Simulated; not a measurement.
Here is a calculation.

input.yaml

```yaml
crystal:
  lattice:
    - [3.8004703723, 0.0, 0.0]
    - [-1.9002351861, 3.2913038887, 0.0]
    - [0.0, 0.0, 7.0790864]
  atoms:
    - { symbol: Te, position: [0.6666666667, 0.3333333333, 0.2265916] }
    - { symbol: Te, position: [0.3333333333, 0.6666666667, 0.7734084] }
    - { symbol: Si, position: [0.0, 0.0, 0.0] }
hamiltonian:
  xc: pbe
  pseudopotentials: { kind: paw_fr }
magnetization:
  noncollinear: true
  spin_orbit: true
kpoints:
  mp_grid: { grid: [6, 6, 3] }
  band_path:
    path:
      - [[0.0, 0.0, 0.0], [0.5, 0.0, 0.0], [0.3333333333, 0.3333333333, 0.0], [0.0, 0.0, 0.0], [0.0, 0.0, 0.5], [0.5, 0.0, 0.5], [0.3333333333, 0.3333333333, 0.5], [0.0, 0.0, 0.5]]
      - [[0.5, 0.0, 0.5], [0.5, 0.0, 0.0]]
      - [[0.3333333333, 0.3333333333, 0.0], [0.3333333333, 0.3333333333, 0.5]]
    npoints: 14
scf:
  occupations: { method: fermi_dirac, width: 0.05 }
  n_extra_bands: 7
output:
  forces: true
  stress: true
  eigenvalues: true
  fatbands: true
```

Potentials or basis: built-in PAW.

Run with:

```bash
$ dft run input.yaml --threads 2 --pin off --max-ram 5632MiB --backend cpu --events-out ev --progress --plain --runs-dir out
```

Question: Predict the pressure.

Answer: 0.9 GPa.

Question: Predict the largest force.

Answer: 0.243 eV/Å.

Question: What does it give for the band gap on the k mesh?

Answer: None (metal or under the smearing width).

Levels at the corners of the path, in eV from the Fermi level:
```
point  band 32  band 33  band 34  band 35  band 36  band 37  band 38  band 39  band 40  band 41
    Γ    -0.57    -0.56    -0.56     0.11     0.11     0.89     0.89     2.87     2.87     3.17
    M    -2.88    -1.92    -1.92    -0.64    -0.64    -0.15    -0.15     2.76     2.76     3.86
    K    -4.28    -1.90    -1.90    -1.77    -1.77     0.25     0.25     4.75     4.75     4.76
    Γ    -0.57    -0.56    -0.56     0.11     0.11     0.89     0.89     2.87     2.87     3.17
    A    -0.58    -0.52    -0.52     0.16     0.16     1.65     1.65     2.78     2.78     2.96
    L    -2.65    -1.54    -1.54    -0.78    -0.78    -0.55    -0.55     2.60     2.60     3.50
    H    -4.44    -1.25    -1.25    -1.08    -1.08     0.93     0.93     3.36     3.36     3.37
    A    -0.58    -0.52    -0.52     0.16     0.16     1.65     1.65     2.78     2.78     2.96
    L    -2.65    -1.54    -1.54    -0.78    -0.78    -0.55    -0.55     2.60     2.60     3.50
    M    -2.88    -1.92    -1.92    -0.64    -0.64    -0.15    -0.15     2.76     2.76     3.86
    K    -4.28    -1.90    -1.90    -1.77    -1.77     0.25     0.25     4.75     4.75     4.76
    H    -4.44    -1.25    -1.25    -1.08    -1.08     0.93     0.93     3.36     3.36     3.37
```

Caveat: this functional lacks dispersion, which binds the layers, so the pressure and a relaxed spacing across them are unreliable.

Time and hardware: the PBE band structure with spin-orbit coupling behind this (3 atoms in its input) took 79 s of wall time on 2 threads of Intel Xeon at 2.5 GHz (Skylake/Cascade Lake), with a peak memory of 0.75 GiB. The host was shared, so the time is rough. The program was a development build.
